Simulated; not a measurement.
ZrSe₃ (P2_1/m)

All numbers below come from an electronic-structure code, DFT PBEsol, scalar-relativistic, plane waves, PAW.

Plane waves to 420 eV, a k mesh through Γ of 8×10×4 on the computed 8-atom cell and Gaussian smearing (0.10 eV); no spin polarisation.

The structure is relaxed at this level of theory with its symmetry kept. Whether it is the stable form of this composition wasn't checked.

```xyz
8
Lattice="5.3380 0.0000 0.0187 0.0000 3.7134 0.0000 -1.1799 0.0000 9.4077" Properties=species:S:1:pos:R:3 pbc="T T T"
Zr    0.7391    0.9284    6.1933
Zr    3.4190    2.7851    3.2331
Se    3.4134    0.9284    5.2364
Se    0.7448    2.7851    4.1901
Se    2.2162    0.9284    1.6501
Se    1.9419    2.7851    7.7764
Se    4.6031    0.9284    1.6176
Se   -0.4450    2.7851    7.8088
```

| Quantity | Value |
| --- | --- |
| Space group | P2_1/m (No. 11) |
| Volume per atom | 157.4 bohr³ |
| Formation energy from the elements' standard states (uncorrected) | -1.090 eV/atom |
| Kohn–Sham band gap | none (metal) |
| Density of states at the Fermi level | 0.19 states/eV per cell (so small that it hangs on the mesh: a semimetal, or crossings between mesh points) |
| Löwdin character within 0.5 eV of the Fermi level | Se 4p 80 %, Zr 4d 13 % |
| Bader charges (e) | Zr (2 in the cell) 1.80, Se (2 in the cell) -0.93, Se (2 in the cell) -0.43, Se (2 in the cell) -0.43 |

The cell holds layers, and where no dispersion correction was added their binding is poorly described.

Cost: 1 run of about 6.1 core-minutes, on Arm Neoverse V2 (shared hosts).